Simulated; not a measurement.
Field gradients of TaTiAlO₆ from run to run

Cell of run 1: a computed structure from the Materials Project (it need not be an observed phase), atoms as given.

```cif
data_TaTiAlO6
_symmetry_space_group_name_H-M 'P4_2nm'
_symmetry_Int_Tables_number 102
_cell_length_a 4.6268
_cell_length_b 4.6268
_cell_length_c 8.9343
_cell_angle_alpha 90.000
_cell_angle_beta 90.000
_cell_angle_gamma 90.000
loop_
_atom_site_label
_atom_site_type_symbol
_atom_site_symmetry_multiplicity
_atom_site_Wyckoff_symbol
_atom_site_fract_x
_atom_site_fract_y
_atom_site_fract_z
Ti Ti 2 a 0.5000 0.5000 0.4981
Ta Ta 2 a 0.5000 0.5000 0.8333
Al Al 2 a 0.5000 0.5000 0.1673
O7 O 4 c 0.2006 0.7994 0.1661
O8 O 4 c 0.1951 0.8049 0.5047
O9 O 4 c 0.1915 0.8085 0.8298
```

One atom of each set is listed.

All runs are DFT with the program (plane waves and PAW, scalar-relativistic unless spin–orbit coupling is named, Γ-centred meshes, Fermi–Dirac smearing where given) in this cell.

Run 1: PBE, atoms as given; 420 eV, 5×5×3 k-points, smearing 0.02 eV.
Run 2: r2SCAN, atoms as given; 500 eV, 5×5×3 k-points, smearing 0.02 eV.
Run 3: PBE, atoms as given; 300 eV, 5×5×3 k-points, smearing 0.02 eV; this cutoff lies below the one recommended for these PAW files.

```
run    Ta V_zz (η)   O7 V_zz (η)   O8 V_zz (η)   O9 V_zz (η)
  1  -15.96 (0.42)   3.69 (0.91)  -3.03 (0.96)  -3.04 (0.47)
  2  -16.68 (0.37)  -3.69 (0.97)  -3.19 (0.87)  -3.20 (0.40)
  3              ?             ?             ?             ?
```

V_zz in 10²¹ V/m²; 4 of the 6 sets of like atoms are followed.

Problem. Estimate the row of run 3.

Solution. Ta: -16.03 (0.40); O7: 3.51 (0.90); O8: -2.85 (0.98); O9: -2.86 (0.41). It lies nearest to run 1, from whose tensors on these sites it differs by 0.21 at most (largest principal value of the difference, on O9). Taken one at a time, the functional (r2SCAN with its higher cutoff) moves the tensors on these sites by up to 0.73 (largest principal value of the change, on Ta), the cutoff by 0.21 (O9). On some sites the largest principal value moves to another axis from run to run, and the sign of V_zz can flip with it. On O7 η is near 1, so the change of sign is little more than a relabelling of axes.

Without spin–orbit coupling the gradients at and beside Ta can be off by some per cent, at some sites by more. With these PAW files V_zz is typically within 2 to 3 % of all-electron values, but misses above 10 % occur on Ta. In run 2 the atoms aren't at the calculated equilibrium (largest force 0.29 eV/Å). The cell isn't the equilibrium one in run 2 (calculated pressure -7 GPa), and the entry's cell may itself be off.

Time and hardware: 3 timed runs behind this (inputs of 18 atoms) took 21 to 63 s of wall time each, on one thread of Arm Neoverse V1. Launch command: `dft run input.yaml --threads 1 --pin off --max-ram 2560MiB --backend cpu --events-out ev --progress --plain --runs-dir out`. The hosts were shared, so the times are rough. The program was a development build.
